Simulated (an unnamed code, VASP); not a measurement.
Two plane-wave programs on V

```
CELL_PARAMETERS angstrom
-1.51435 1.51435 1.51435
1.51435 -1.51435 1.51435
1.51435 1.51435 -1.51435
ATOMIC_POSITIONS crystal
V 0.00000 0.00000 0.00000
```

Alike in both runs: task relaxation of cell and atoms; functional revPBE; dispersion D3(BJ); k mesh 12 × 12 × 12; occupations fermi-dirac, width 0.05 eV; collinear spin, ferromagnetic start.

|  | VASP | unnamed code |
| --- | --- | --- |
| version | VASP 6.6.1 | unnamed code |
| potentials or method | VASP PAW PBE potentials, release 64 (V_sv) | unnamed-code PAW |
| plane-wave cutoff (eV) | 600 | 420 |
| valence electrons in the cell | 13 | 13 |

```csv
,VASP,unnamed code,unnamed code less VASP
net moment per atom (μB),0.00,0.00,0.000
relaxed volume (Å³/atom),12.52,12.51,-0.014
relaxed cell length with the largest relative difference (Å),2.534,2.533,-0.0009
energy change over the relaxation (meV/atom),-79,-80,-1.4
```

Caveats: the PAW data sets were made with another functional, which shifts forces and pressure a little (VASP); pairwise dispersion overbinds metals, which lowers pressure and volume (VASP); the plane-wave basis is chosen anew once the cell has moved, so the energies of steps on either side of that aren't comparable (unnamed code); the PAW data sets come from PBE, with cores solved anew for the run's functional, which leaves a small shift of forces and pressure (unnamed code); the starting moments weren't kept (unnamed code).

Time and hardware:

- unnamed code: 6.5 s of wall time on 2 threads of an Intel Xeon at 2.7 GHz, started by `dft run input.yaml --threads 2 --pin off --max-ram 5632MiB --backend cpu --events-out ev --progress --plain --runs-dir out`.

Each time is that of a single run on a shared host, so it is rough. The unnamed code's time covers its whole relaxation, of 5 steps. The unnamed code was a development build. These times show the scale of the cost.
